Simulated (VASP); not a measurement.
# GaP (P6_3mc) in VASP: a series of runs

Aim: see how the results for GaP move with the level of theory and the settings. Levels: PBE, r2SCAN. Tasks: relaxation of cell and atoms.

Program: VASP 6.6.1. These are calculated values, not measurements. Logs are shortened: lines on timing, memory, paths and dates and some standing lists are left out, and cuts for length are marked.

### Step 1. The structure

The structure is hexagonal, space group P6_3mc (No. 186). The conventional cell has a = 3.842 Å, b = 3.842 Å, c = 6.333 Å, α = 90.00°, β = 90.00°, γ = 120.00°. Ga (site symmetry 3m) has 4 P at 2.36 to 2.37 Å as nearest neighbours. P (site symmetry 3m) has 4 Ga at 2.36 to 2.37 Å as nearest neighbours.

Measurements of this composition are mostly on another form, of space group No. 216.

### Step 2. Relaxation of cell and atoms, PBE

INCAR reads:

```
  ALGO = Normal
  EDIFF = 1E-6
  EDIFFG = -0.01
  ENCUT = 600
  GGA = PE
  IBRION = 2
  ISIF = 3
  ISMEAR = 0
  KPAR = 2
  LASPH = True
  LCHARG = False
  LREAL = False
  LWAVE = False
  NELM = 80
  NSW = 90
  PREC = Accurate
  SIGMA = 0.03
```

KPOINTS reads:

```
k-points
0
Gamma
  9 9 4
```

POSCAR reads:

```
GaP
1.0
    3.8417188846      0.0000000000      0.0000000000
   -1.9208594423      3.3270261483      0.0000000000
    0.0000000000      0.0000000000      6.3329327300
Ga P
2 2
Direct
    0.6666666700      0.3333333300      0.5000544900
    0.3333333300      0.6666666700      0.0000544900
    0.6666666700      0.3333333300      0.8739455100
    0.3333333300      0.6666666700      0.3739455100
```

Potentials or basis: VASP PAW PBE potentials, release 64 (Ga_d, P).

The run is started by

```bash
$ cat potpaw_PBE.64/Ga_d/POTCAR potpaw_PBE.64/P/POTCAR > POTCAR
$ mpirun -np 2 vasp_std > vasp.out
```

OUTCAR:

```text
EDIFF = 1E-6
   EDIFFG = -0.01
   ENCUT = 600
   GGA = PE
   IBRION = 2
   ISIF = 3
   ISMEAR = 0
   LASPH = True
   LREAL = False
   NELM = 80
   NSW = 90
   PREC = Accurate

 ion  position               nearest neighbor table
   1  0.667  0.333  0.500-   4 2.36   4 2.36   4 2.36   3 2.37
   2  0.333  0.667  0.000-   3 2.36   3 2.36   3 2.36   4 2.37
   3  0.667  0.333  0.874-   2 2.36   2 2.36   2 2.36   1 2.37
   4  0.333  0.667  0.374-   1 2.36   1 2.36   1 2.36   2 2.37

  LATTYP: Found a hexagonal cell.
 ALAT       =     3.8417188846
 C/A-ratio  =     1.6484633364

  Lattice vectors:

 A1 = (   3.8417188846,   0.0000000000,   0.0000000000)
 A2 = (  -1.9208594423,   3.3270261483,   0.0000000000)
 A3 = (   0.0000000000,   0.0000000000,   6.3329327300)

Analysis of symmetry for initial positions (statically):
=====================================================================
 Subroutine PRICEL returns:
 Original cell was already a primitive cell.

 Routine SETGRP: Setting up the symmetry group for a
 hexagonal supercell.

 Subroutine GETGRP returns: Found 12 space group operations
 (whereof  6 operations were pure point group operations)
 out of a pool of 24 trial point group operations.

The static configuration has the point symmetry C_3v.
 The point group associated with its full space group is C_6v.

Analysis of symmetry for dynamics (positions and initial velocities):
=====================================================================
 Subroutine PRICEL returns:
 Original cell was already a primitive cell.

 Routine SETGRP: Setting up the symmetry group for a
 hexagonal supercell.

 Subroutine GETGRP returns: Found 12 space group operations
 (whereof  6 operations were pure point group operations)
 out of a pool of 24 trial point group operations.

The dynamic configuration has the point symmetry C_3v.
 The point group associated with its full space group is C_6v.

 Subroutine INISYM returns: Found 12 space group operations
 (whereof  6 operations are pure point group operations),
 and found     1 'primitive' translations

----------------------------------------------------------------------------------------

                                     Primitive cell

  volume of cell :      80.9444

  direct lattice vectors                    reciprocal lattice vectors
     3.841718885  0.000000000  0.000000000     0.260300150  0.150284361  0.000000000
    -1.920859442  3.327026148  0.000000000     0.000000000  0.300568723  0.000000000
     0.000000000  0.000000000  6.332932730     0.000000000  0.000000000  0.157904725

  length of vectors
     3.841718885  3.841718885  6.332932730     0.300568723  0.300568723  0.157904725

  position of ions in fractional coordinates (direct lattice)
     0.666666670  0.333333330  0.500054490
     0.333333330  0.666666670  0.000054490
     0.666666670  0.333333330  0.873945510
     0.333333330  0.666666670  0.373945510

  ion indices of the primitive-cell ions
   primitive index   ion index
                 1           1
                 2           2
                 3           3
                 4           4

----------------------------------------------------------------------------------------

 KPOINTS: k-points

Automatic generation of k-mesh.
 Grid dimensions read from file:
 generate k-points for:    9    9    4

 Generating k-lattice:

  Cartesian coordinates                     Fractional coordinates (reciprocal lattice)
     0.028922239  0.016698262  0.000000000     0.111111111 -0.000000000  0.000000000
     0.000000000  0.033396525  0.000000000     0.000000000  0.111111111  0.000000000
     0.000000000  0.000000000  0.039476181     0.000000000  0.000000000  0.250000000

  Length of vectors
     0.033396525  0.033396525  0.039476181

  Shift w.r.t. Gamma in fractional coordinates (k-lattice)
     0.000000000  0.000000000  0.000000000

 Subroutine IBZKPT returns following result:
 ===========================================

 Found     36 irreducible k-points:

 Following reciprocal coordinates:
            Coordinates               Weight
  0.000000  0.000000  0.000000      1.000000
  0.111111  0.000000  0.000000      6.000000
  0.222222  0.000000  0.000000      6.000000
  0.333333  0.000000  0.000000      6.000000
  0.444444  0.000000  0.000000      6.000000
  0.111111  0.111111  0.000000      6.000000
[... 16 lines left out ...]
  0.333333  0.222222  0.250000     24.000000
  0.333333  0.333333  0.250000      4.000000
 [... further k-points ...]
   k-points           NKPTS =     36   k-points in BZ     NKDIM =     36   number of bands    NBANDS=     22
   number of dos      NEDOS =    301   number of ions     NIONS =      4
   total plane-waves  NPLWV =  55296
   dimension x,y,z NGX =    32 NGY =   32 NGZ =   54
   dimension x,y,z NGXF=    64 NGYF=   64 NGZF=  108
   ions per type =               2   2
   NGX,Y,Z   is equivalent  to a cutoff of  13.85, 13.85, 14.18 a.u.
   NGXF,Y,Z  is equivalent  to a cutoff of  27.70, 27.70, 28.35 a.u.
 SYSTEM =  unknown system
   PREC   = accura    normal or accurate (medium, high low for compatibility)
   ISTART =      0    job   : 0-new  1-cont  2-samecut
   ICHARG =      2    charge: 1-file 2-atom 10-const
   ISPIN  =      1    spin polarized calculation?
   LNONCOLLINEAR =      F non collinear calculations
   LSORBIT =      F    spin-orbit coupling
   LASPH  =      T    aspherical Exc in radial PAW
   ENCUT  =  600.0 eV  44.10 Ry    6.64 a.u.   7.67  7.67 12.65*2*pi/ulx,y,z
   NELM   =     80;   NELMIN=  2; NELMDL= -5     # of ELM steps
   EDIFF  = 0.1E-05   stopping-criterion for ELM
   LREAL  =      F    real-space projection
   EDIFFG = -.1E-01   stopping-criterion for IOM
   NSW    =     90    number of steps for IOM
   IBRION =      2    ionic relax: 0-MD 1-quasi-New 2-CG
   NFREE  =      1    steps in history (QN), initial steepest desc. (CG)
   ISIF   =      3    stress and relaxation
   ISYM   =      2    0-nonsym 1-usesym 2-fastsym
   POTIM  = 0.5000    time-step for ionic-motion
   TEBEG  =    0.0;   TEEND  =   0.0 temperature during run
   PSTRESS=    0.0 pullay stress
   NELECT =      36.0000    total number of electrons
   NUPDOWN=      -1.0000    fix difference up-down
   EMIN   =  10.00;   EMAX   =-10.00  energy-range for DOS
   EFERMI =   0.00;   METHOD = LEGACY
   ISMEAR =     0;   SIGMA  =   0.03  broadening in eV -4-tet -1-fermi 0-gaus
   EFERMI_NEDOS =   21; number of points for ismear=-14 and -15
   IALGO  =     38    algorithm
   IMIX   =      4    mixing-type and parameters
     AMIX     =   0.40;   BMIX     =  1.00
     AMIX_MAG =   1.60;   BMIX_MAG =  1.00
  volume/ion in A,a.u.               =      20.24       136.56
  Fermi-wavevector in a.u.,A,eV,Ry     =   1.249626  2.361451 21.246389  1.561566
  Thomas-Fermi vector in A             =   2.383658
   LORBIT       =      0    0 simple, 1 ext, 2 COOP (PROOUT), +10 PAW based schemes
   GGA     = PE    functional components
   LHFCALC =     F    Hartree Fock is set to
   AEXX    =    0.0000 exact exchange contribution
   IVDW    =     0    specifies the selected vdW correction
   LEPSILON=     F    determine dielectric tensor
   LRPA    =     F    only Hartree local field effects (RPA)
 conjugate gradient relaxation of ions
 non-spin polarized calculation
 Gauss-broadening in eV      SIGMA  =   0.03
  energy-cutoff  :      600.00
  volume of cell :       80.94
 maximum number of plane-waves:      2743
 NGX is ok and might be reduce to    32
   NGX = 15   NGY = 15   NGZ = 25

--------------------------------------- Ionic step        1  -------------------------------------------

 number of electron      36.0000003 magnetization

 Free energy of the ion-electron system (eV)
  ---------------------------------------------------
  ext. energy  EPLUGINS =         0.00000000
  ---------------------------------------------------
  free energy    TOTEN  =       -18.19885228 eV

  energy without entropy =      -18.19885228  energy(sigma->0) =      -18.19885228

------------------------ aborting loop because EDIFF is reached ----------------------------------------

  FORCE on cell =-STRESS in cart. coord.  units (eV):
  Direction    XX          YY          ZZ          XY          YZ          ZX
  --------------------------------------------------------------------------------------
  -------------------------------------------------------------------------------------
  Total        1.2107051      1.2107051      1.2027890      0.0000000      0.0000000      0.0000000
  in kB       23.9641636     23.9641636     23.8074752      0.0000000      0.0000000      0.0000000
  external PRESSURE =      23.9119342 kB  Pullay stress =       0.0000000 kB
[... 61 lines left out ...]
  energy  without entropy=      -18.2137833321  energy(sigma->0) =      -18.21378333

--------------------------------------- Ionic step        3  -------------------------------------------

 number of electron      36.0000009 magnetization

 Free energy of the ion-electron system (eV)
  ---------------------------------------------------
  ext. energy  EPLUGINS =         0.00000000
  ---------------------------------------------------
  free energy    TOTEN  =       -18.21725636 eV

  energy without entropy =      -18.21725636  energy(sigma->0) =      -18.21725636

 E-fermi :   4.6046     XC(G=0):  -9.6911

 val. band max:        4.4436089793   @ k =   0.0000   0.0000   0.0000
 cond. band min:       5.7330532502   @ k =   0.0000   0.0000   0.0000
 fundamental gap:      1.2894442709
 Fermi energy:         4.6045810224

 k-point     1 :       0.0000    0.0000    0.0000
  band No.  band energies     occupation
      1     -10.2309      2.00000
      2     -10.1585      2.00000
      3     -10.1544      2.00000
      4     -10.1544      2.00000
      5     -10.1413      2.00000
      6     -10.1413      2.00000
[... 574 lines left out ...]
      6     -10.1145      2.00000
[... 14 lines left out ...]
     21       7.9978      0.00000
     22      10.6940      0.00000

 [... further k-points ...]

------------------------ aborting loop because EDIFF is reached ----------------------------------------

  FORCE on cell =-STRESS in cart. coord.  units (eV):
  Direction    XX          YY          ZZ          XY          YZ          ZX
  --------------------------------------------------------------------------------------
  -------------------------------------------------------------------------------------
  Total       -0.0190087     -0.0190087     -0.0345428      0.0000000      0.0000000      0.0000000
  in kB       -0.3649820     -0.3649820     -0.6632488      0.0000000      0.0000000      0.0000000
  external PRESSURE =      -0.4644043 kB  Pullay stress =       0.0000000 kB
[... 19 lines left out ...]
  FREE ENERGIE OF THE ION-ELECTRON SYSTEM (eV)
  ---------------------------------------------------
  free  energy   TOTEN  =       -18.2172563559 eV

  energy  without entropy=      -18.2172563559  energy(sigma->0) =      -18.21725636

 reached required accuracy - stopping structural energy minimisation
```

Wall time 36 s (2 MPI ranks of Intel Xeon 6975P-C (Granite Rapids), shared host); peak memory 0.26 GiB.

What came out:

| Quantity | Value |
| --- | --- |
| Free energy | -18.2173 eV |
| Relaxed volume | 20.86 Å³/atom |
| Relaxed cell | a = 3.881 Å, b = 3.881 Å, c = 6.397 Å, α = 90.00°, β = 90.00°, γ = 120.00° |
| Space group after relaxing (to 0.05 Å) | P6_3mc (No. 186) |
| Energy gained by relaxing | 4.6 meV/atom |
| Ionic steps | 3 |
| Pressure after relaxing | 0.0 GPa |
| Largest force after relaxing | 0.010 eV/Å |
| Band gap on the k mesh | 1.29 eV, direct |

Forces on the atoms (eV/Å):
```
Ga   0.000  0.000 -0.010
Ga   0.000  0.000 -0.010
P    0.000  0.000  0.010
P    0.000  0.000  0.010
```

Step by step:
```
step  energy change (eV)  largest force (eV/Å)  pressure (GPa)  volume (Å³)
   1              0.0000                0.0021            2.39        80.94
   2             -0.0149                0.0145           -0.90        84.53
   3             -0.0184                0.0095           -0.05        83.44
```

Final structure:
```
Ga P
1.0
     3.88094    0.00000    0.00000
    -1.94047    3.36099    0.00000
     0.00000    0.00000    6.39716
Ga P
2 2
Cartesian
  1.9405 1.1203 3.1990
  0.0000 2.2407 0.0004
  1.9405 1.1203 5.5907
  0.0000 2.2407 2.3921
```

Caveat: an odd mesh through Γ misses points on the zone boundary, where band edges often lie.

### Step 3. Relaxation of cell and atoms, PBE

This run uses another cell than the first one, of 20.86 Å³/atom, 1.031 times its volume.

INCAR, as its differences from that of step 2:

```diff
@@ -1,4 +1,4 @@
   ALGO = Normal
-  EDIFF = 1E-6
-  EDIFFG = -0.01
+  EDIFF = 1E-7
+  EDIFFG = -0.005
   ENCUT = 600
```

KPOINTS is that of step 2.

POSCAR reads:

```
GaP                                     
1.0
    3.8809382953      0.0000000000      0.0000000000
   -1.9404691476      3.3609911543      0.0000000000
    0.0000000000      0.0000000000      6.3971617684
  Ga              P             
     2     2
Direct
     0.6666666699999979    0.3333333300000021    0.5000659913838510
     0.3333333300000021    0.6666666699999979    0.0000659913838509
     0.6666666699999979    0.3333333300000021    0.8739340086161442
     0.3333333300000021    0.6666666699999979    0.3739340086161443
```

Potentials or basis: VASP PAW PBE potentials, release 64 (Ga_d, P).

The run is started by

```bash
$ cat potpaw_PBE.64/Ga_d/POTCAR potpaw_PBE.64/P/POTCAR > POTCAR
$ mpirun -np 2 vasp_std > vasp.out
```

Run time: 31 s. Hardware: 2 MPI ranks of Intel Xeon 6975P-C (Granite Rapids), shared host; peak memory 0.25 GiB.

It converged, with:

```yaml
Free_energy: -18.2177 eV
Relaxed_volume: 20.85 Å³/atom
Relaxed_cell: a = 3.881 Å, b = 3.881 Å, c = 6.395 Å, α = 90.00°, β = 90.00°, γ = 120.00°
Space_group_after_relaxing_to_0.05_Å: P6_3mc (No. 186)
Energy_gained_by_relaxing: 0.0 meV/atom
Ionic_steps: 3
Pressure_after_relaxing: 0.0 GPa
Largest_force_after_relaxing: 0.003 eV/Å
Band_gap_on_the_k_mesh: 1.29 eV, direct
```

Forces in eV/Å, atoms in the order of the input:
```
Ga   0.000  0.000 -0.003
Ga   0.000  0.000 -0.003
P    0.000  0.000  0.003
P    0.000  0.000  0.003
```

Final structure:
```yaml
crystal:
  lattice:
    - [3.88056, 0.00000, 0.00000]
    - [-1.94028, 3.36066, 0.00000]
    - [0.00000, 0.00000, 6.39546]
  atoms:
    - { symbol: Ga, position: [0.66667, 0.33333, 0.50000] }
    - { symbol: Ga, position: [0.33333, 0.66667, 0.00000] }
    - { symbol: P, position: [0.66667, 0.33333, 0.87400] }
    - { symbol: P, position: [0.33333, 0.66667, 0.37400] }
```

Levels at points of the mesh, in eV from the valence-band top:
```csv
k point,band 14,band 15,band 16,band 17,band 18,band 19,band 20,band 21,band 22
"(0.00, 0.00, 0.00)",-1.19,-1.19,-0.17,0.00,0.00,1.29,1.60,3.67,3.67
"(0.00, 0.00, 0.50)",-3.95,-0.67,-0.67,-0.67,-0.67,2.04,2.04,4.42,4.42
```

Caveat: an odd mesh through Γ misses points on the zone boundary, where band edges often lie.

### Step 4. Relaxation of cell and atoms, r2SCAN

INCAR reads:

```
PREC     = Accurate       # precision mode
ENCUT    = 600            # plane-wave cutoff, eV
EDIFF    = 1E-6           # SCF threshold, eV
ISMEAR   = 0              # smearing method
SIGMA    = 0.03           # smearing width, eV
LREAL    = False          # projectors in reciprocal space
LASPH    = True           # aspherical terms in the spheres
NELM     = 80             # most SCF steps
ALGO     = Normal         # electronic algorithm
ISIF     = 3              # what is computed and relaxed
LWAVE    = False          # write WAVECAR
LCHARG   = False          # write CHGCAR
METAGGA  = R2SCAN         # meta-GGA
LMIXTAU  = True         
IBRION   = 2              # ionic algorithm
NSW      = 90             # ionic steps
EDIFFG   = -0.01          # ionic threshold
KPAR     = 2
```

KPOINTS reads:

```
Automatic mesh
0
Gamma
  9 9 4
```

POSCAR reads:

```
GaP
1.0
    3.8417188846      0.0000000000      0.0000000000
   -1.9208594423      3.3270261483      0.0000000000
    0.0000000000      0.0000000000      6.3329327300
Ga P
2 2
Direct
    0.6666666700      0.3333333300      0.5000544900
    0.3333333300      0.6666666700      0.0000544900
    0.6666666700      0.3333333300      0.8739455100
    0.3333333300      0.6666666700      0.3739455100
```

The run is started by

```bash
$ cat potpaw_PBE.64/Ga_d/POTCAR potpaw_PBE.64/P/POTCAR > POTCAR
$ mpirun -np 2 vasp_std > vasp.out
```

Wall time 3.7 min (2 MPI ranks of Intel Xeon Platinum 8259CL at 2.50GHz (Skylake/Cascade Lake), shared host); peak memory 0.26 GiB.

It converged, with:

```
Free energy             : -42.8915 eV
Pressure after relaxing : 0.0 GPa
Band gap on the k mesh  : 1.73 eV, direct
```

Final structure:
```
CELL_PARAMETERS angstrom
3.84172 0.00000 0.00000
-1.92086 3.32703 0.00000
0.00000 0.00000 6.33293
ATOMIC_POSITIONS crystal
Ga 0.66667 0.33333 0.50005
Ga 0.33333 0.66667 0.00005
P 0.66667 0.33333 0.87395
P 0.33333 0.66667 0.37395
```

Levels at points of the mesh, in eV from the valence-band top:
```
           k point  band 14  band 15  band 16  band 17  band 18  band 19  band 20  band 21  band 22
(0.00, 0.00, 0.00)    -1.30    -1.30    -0.19     0.00     0.00     1.73     2.36     3.94     3.94
(0.00, 0.00, 0.50)    -4.12    -0.73    -0.73    -0.73    -0.73     2.53     2.53     4.74     4.74
```

Caveat: the relaxation stopped at its first step, so nothing moved; the PAW data sets were made with another functional, which shifts forces and pressure a little; an odd mesh through Γ misses points on the zone boundary, where band edges often lie. r2SCAN opens gaps a little over a GGA but as a rule still falls short of measured ones.

(Part 1 of 2 ends here.)
